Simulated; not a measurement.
**NbRh: relaxation of cell and atoms with PBEsol**

The system is NbRh.

```
CELL_PARAMETERS angstrom
4.51000 0.00000 0.00000
0.00000 2.81300 0.00000
0.00000 0.00000 4.80800
ATOMIC_POSITIONS crystal
Rh 0.75000 0.50000 0.32800
Rh 0.25000 0.50000 0.67200
Nb 0.75000 0.00000 0.81800
Nb 0.25000 0.00000 0.18200
```

```
Program               : unnamed code
Task                  : relaxation of cell and atoms
Functional            : PBEsol
Potentials or basis   : built-in PAW
Cutoff                : 420 eV (not typed: the program's choice for these potentials)
k mesh                : 6 × 9 × 6
Occupations           : fermi-dirac, width 0.05 eV
Spin                  : no spin polarisation
Target pressure       : 5 GPa
Target pressure (GPa) : 5
```

- Relaxed volume: 15.09 Å³/atom
- Relaxed cell: a = 4.496 Å, b = 2.777 Å, c = 4.836 Å, α = 90.00°, β = 90.00°, γ = 90.00°
- Space group after relaxing (to 0.05 Å): Pmma (No. 51)
- Energy change on relaxing (the enthalpy is what falls): -16.1 meV/atom
- Ionic steps: 6
- Pressure after relaxing: 5.0 GPa
- Band gap on the k mesh: none (metal or under the smearing width)

Step by step:
```tsv
step	energy change (eV)	largest force (eV/Å)	volume (Å³)
1	0.0000	0.6575	61.00
2	-0.0689	0.0344	60.55
3	-0.0587	0.0226	60.20
4	-0.0654	0.0059	60.40
5	-0.0646	0.0017	60.37
6	-0.0643	0.0017	60.37
```

Final structure:
```xyz
4
Lattice="4.4956 0.0000 0.0000 0.0000 2.7770 0.0000 0.0000 0.0000 4.8358" Properties=species:S:1:pos:R:3 pbc="T T T"
Rh    3.3717    1.3885    1.5225
Rh    1.1239    1.3885    3.3133
Nb    3.3717    0.0000    3.8997
Nb    1.1239    0.0000    0.9361
```

Levels at points of the mesh, in eV from the Fermi level:
```tsv
k point	band 27	band 28	band 29	band 30	band 31	band 32	band 33	band 34
(0.00, 0.00, 0.00)	-1.51	-1.41	-0.72	-0.25	-0.16	0.56	1.42	2.79
(0.00, 0.00, -0.50)	-1.72	-1.51	-1.16	-1.01	-0.65	0.03	0.40	1.28
(-0.50, 0.00, 0.00)	-1.33	-1.33	-1.22	-1.22	0.77	0.77	1.61	1.61
(-0.50, 0.00, -0.50)	-1.58	-1.58	-1.10	-1.10	-1.06	-1.06	1.59	1.59
```

Wall time 35 s on 2 threads of Arm Neoverse V2, with other jobs on the host, peak memory 0.45 GiB.

Caveat: the plane-wave basis is chosen anew once the cell has moved, so the energies of steps on either side of that aren't comparable; the PAW data sets come from PBE, with cores solved anew for the run's functional, which leaves a small shift of forces and pressure.
